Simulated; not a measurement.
## WN2 under changes of volume

One of the cells (9.578 Å³/atom); the others are scaled copies at fixed shape and fractional positions:

```
CELL_PARAMETERS angstrom
2.91641 0.00000 0.00000
-1.45821 2.52569 0.00000
0.00000 0.00000 3.90111
ATOMIC_POSITIONS crystal
W 0.66667 0.33333 0.50000
N 0.00000 0.00000 0.18175
N 0.00000 0.00000 0.81825
```

The cell comes from a database or a generator and needn't be the stable form of this composition.

| Quantity | Value |
| --- | --- |
| Program | unnamed code |
| Functional | LDA |
| Potentials or basis | all-electron LAPW, scalar-relativistic |
| Cutoff | 553 eV (chosen from the basis error) |
| Basis error allowed | 0.002 eV/atom |
| k mesh | 10 × 10 × 7 |
| Occupations | fermi-dirac, width 0.05 eV |
| Spin | no spin polarisation |

```csv
volume (Å³/atom),energy over the lowest point (meV/atom),pressure (GPa),gap on the mesh (eV),largest force (eV/Å)
9.004,9.11,12.4,1.68,0.300
9.195,0.00,3.1,1.65,0.206
9.387,1.39,-5.2,1.62,0.119
9.578,?,?,?,?
9.770,31.41,-19.3,1.54,0.034
9.962,58.17,-25.3,1.47,0.102
10.153,91.65,-30.6,1.40,0.165
```

What does the run at 9.578 Å³/atom give?

Energy over the lowest point 12.19 meV/atom; pressure -12.7 GPa; gap on the mesh 1.59 eV; largest force 0.040 eV/Å.

Worked out: A Birch-Murnaghan fit of order 3 (a polynomial in V^(-2/3)) to the other rows has its minimum at 9.26 Å³/atom with B0 = V·E''(V) = 408 GPa and B' = 4.3 at fixed shape and positions, which overstates the stiffness. It gives 12.14 meV/atom at 9.578 Å³/atom, against the run's 12.19, and -dE/dV = -12.7 GPa, against -12.7. A parabola through the other rows of the gap, of slope -2.32 eV per unit of ln V there, gives 1.58 eV, against the run's 1.59.

Energies are extrapolated to zero smearing.

Caveats: spin-orbit coupling is left out, which moves the levels of the heavy elements; an odd mesh through Γ misses points on the zone boundary, where band edges often lie.

Run times: 7 timed runs behind this (LDA single point; inputs of 3 atoms) took 34 to 38 s of wall time each (median 35 s), on 2 threads of AMD EPYC 7R43 (Zen 3). Launch command: `dft run input.yaml --threads 2 --pin off --max-ram 6144MiB --backend cpu --events-out ev --progress --plain --runs-dir out`. The hosts were shared, and the program was a development build.
